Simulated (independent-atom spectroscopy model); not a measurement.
Electron backscattering and penetration of BaCd

Material: BaCd, density 5.395 g/cm³ (from a DFT-relaxed cell). Monte Carlo simulation with 6000 electron tracks, free-atom Dirac elastic cross sections and the Joy-Luo stopping power; no straggling, secondaries or channelling.

Beam tilt 45° from the normal.

| beam (keV) | backscatter coefficient | mean exit energy / beam energy | depth holding 99 % of tracks (nm) | median deposition depth (nm) | radius holding 90 % of exits (nm) |
| --- | --- | --- | --- | --- | --- |
| 5 | 0.50 | 0.76 | 200 | 51 | 110 |
| 20 | 0.50 | 0.79 | 1700 | 470 | 940 |
| 30 | 0.52 | 0.79 | 3300 | 910 | 1900 |

Run: 2.0 s of CPU time on 1 thread of Intel(R) Xeon(R) Processor @ 2.60GHz (shared host), peak memory 0.87 GiB.
